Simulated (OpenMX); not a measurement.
# HgS: band structure with LDA

The system is HgS.

```
Hg S
1.0
     0.00000    2.79076    2.79076
     2.79076    0.00000    2.79076
     2.79076    2.79076    0.00000
Hg S
1 1
Direct
  0.00000 0.00000 0.00000
  0.50000 0.50000 0.50000
```

Measurements of this composition are mostly on another form, of space group No. 152.

| Quantity | Value |
| --- | --- |
| Program | OpenMX 3.8.5 |
| Task | band structure |
| Functional | LDA |
| Potentials or basis | OpenMX 2013 LDA set, Hg8.0-s3p2d2f1, S7.0-s2p2d1f1, grid cutoff 500 Ry |
| k mesh | 9 × 9 × 9 |
| Occupations | fermi-dirac, width 0.05 eV |
| Spin | no spin polarisation |
| Mixing scheme | rmm-diisk |
| SCF threshold | 1e-08 Ha |
| Solver | band |
| Max SCF cycles | 100 |

The pressure is -6.2 GPa. The band gap along the path is none (metal or under the smearing width) and the mulliken charges are Hg +0.07; S -0.07 e.

Levels at the corners of the path, in eV from the Fermi level:
```tsv
point	band 8	band 9	band 10	band 11	band 12	band 13	band 14	band 15	band 16	band 17
Γ	-6.13	-6.13	-1.23	-1.23	-1.23	-0.93	9.61	9.61	9.61	10.68
X	-5.69	-5.13	-4.39	-2.47	-2.47	-1.76	6.62	8.81	10.41	10.41
W	-5.69	-5.31	-3.65	-3.25	-3.25	2.10	6.19	7.26	7.26	12.30
K	-5.74	-5.50	-4.08	-3.64	-1.48	0.74	6.28	7.87	8.30	10.35
Γ	-6.13	-6.13	-1.23	-1.23	-1.23	-0.93	9.61	9.61	9.61	10.68
L	-5.80	-5.80	-4.83	0.13	0.13	3.09	4.65	5.45	5.45	12.14
U	-5.74	-5.50	-4.08	-3.64	-1.48	0.74	6.28	7.87	8.30	10.35
W	-5.69	-5.31	-3.65	-3.25	-3.25	2.10	6.19	7.26	7.26	12.30
L	-5.80	-5.80	-4.83	0.13	0.13	3.09	4.65	5.45	5.45	12.14
K|U	-5.74	-5.50	-4.08	-3.64	-1.48	0.74	6.28	7.87	8.30	10.35
X	-5.69	-5.13	-4.39	-2.47	-2.47	-1.76	6.62	8.81	10.41	10.41
```

Wall time 2.5 min on 1 thread of Arm Neoverse V1 (shared host), peak memory 1.1 GiB.

Caveat: Mulliken charges move with the basis; spin-orbit coupling is left out, which moves the levels of the heavy elements; the basis of atomic orbitals isn't converged, which shifts pressures, moduli and gaps.
